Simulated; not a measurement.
Runs of the program on SrFe2As2. Symmetry: Fmmm, No. 69, orthorhombic system. Conventional cell: a = 5.518 Å, b = 5.578 Å, c = 12.296 Å, α = 90.00°, β = 90.00°, γ = 90.00°. Around Sr (site symmetry mmm) lie 8 As at 3.24 to 3.27 Å and 8 Fe at 3.65 Å. As (site symmetry mm2) is surrounded by 4 Fe at 2.39 Å. Fe (site symmetry 222) is surrounded by 4 As at 2.39 Å.

| spin | k mesh | gap on the mesh (eV) | pressure (GPa) | moment (μB) | largest force (eV/Å) |
| --- | --- | --- | --- | --- | --- |
| collinear, ferromagnetic start | 7 × 7 × 7 | none | -1.0 | 0.00 | 0.71 |
| collinear, random start | 7 × 7 × 7 | none | -1.0 | 0.00 | 0.71 |
| collinear, antiferromagnetic start | 7 × 7 × 7 | none | -1.0 | 0.00 | 0.71 |
| non-collinear, random start | 5 × 5 × 5 | none | (a) | 0.00 | 0.69 |
| off | 7 × 7 × 7 | none | -5.0 | - | 1.44 |
| collinear, ferrimagnetic start | 7 × 7 × 7 | none | -1.0 | 0.00 | 0.71 |

Alike in all rows: task single point; level PBE; potentials or basis built-in PAW; cell as given; cutoff (eV) 420; smearing fermi-dirac 0.05 eV.

Fill in the values left out.

(a) -0.9.

Caveats: the starting moments weren't kept (some runs); forces of over 1 eV/Å show positions far from the minimum, so gaps and moduli don't describe the material at rest (some runs).

A k mesh can miss the band edges, and the runs leave out spin-orbit coupling on As, Sr.

A gap of «none» marks a metal or a gap under the smearing width.

Time and hardware: 6 timed runs behind this (PBE single point; inputs of 5 atoms) took 8 s to 3.7 min of wall time each (median 55 s), on 2 threads of Arm Neoverse V2. Launch command: `dft run input.yaml --threads 2 --pin off --max-ram 5632MiB --backend cpu --events-out ev --progress --plain --runs-dir out`. The hosts were shared, and the program was a development build.
